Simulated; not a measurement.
AsP: what symmetry allows forces and stress to be

```yaml
crystal:
  lattice:
    - [1.75422, 1.05379, 3.27451]
    - [-1.75422, 1.05379, 3.27451]
    - [0.00000, -2.07585, 3.26436]
  atoms:
    - { symbol: P, position: [0.79246, 0.79246, 0.77658] }
    - { symbol: As, position: [0.20754, 0.20754, 0.22342] }
```

These are results of DFT PBE, scalar-relativistic, plane waves, PAW, not measurements.

Settings: cutoff 420 eV, Γ-centred mesh 15×15×15 on the computed 2-atom cell, Gaussian smearing of 0.10 eV; no spin polarisation.

This distorted cell has space group Cm, with 2 operations.

Task: Without a calculation: in which directions can each atom feel a force?

Result: A force must be left unchanged by every operation that keeps its atom in place, so it lies in the space that those operations leave fixed. Atoms that the group maps onto each other feel forces of one size.
| atom | site symmetry | operations at the site | equivalent to atom | allowed force (Cartesian) |
| --- | --- | --- | --- | --- |
| P1 | m | 2 | 1 | in the plane normal to (1.00, 0.00, 0.00) |
| As2 | m | 2 | 2 | in the plane normal to (1.00, 0.00, 0.00) |

That leaves 4 independent force components of 6, tied by 2 conditions that the forces sum to zero, so 2 remain. A relaxation in this cell that keeps the symmetry moves the atoms in these directions alone.

Task: And the stress tensor?

Result: It must be invariant under the point group, which leaves 4 independent components: xz, xy vanish.

Task: Do the computed values obey this?

Result: Yes. Forces (eV/Å):
```
P1   0.000 -0.400 -3.217
As2  0.000  0.400  3.217
```

Stress (GPa, compression positive, xx yy zz yz xz xy): 18.96 22.24 13.21 0.53 0.00 0.00. The program imposes the same operations on density, forces and stress, so this confirms the analysis and is no independent test of the calculation.

The PBE single point behind this (2 atoms in its input) needed 32 s of wall time on one thread (processor not recorded). The program was a development build.
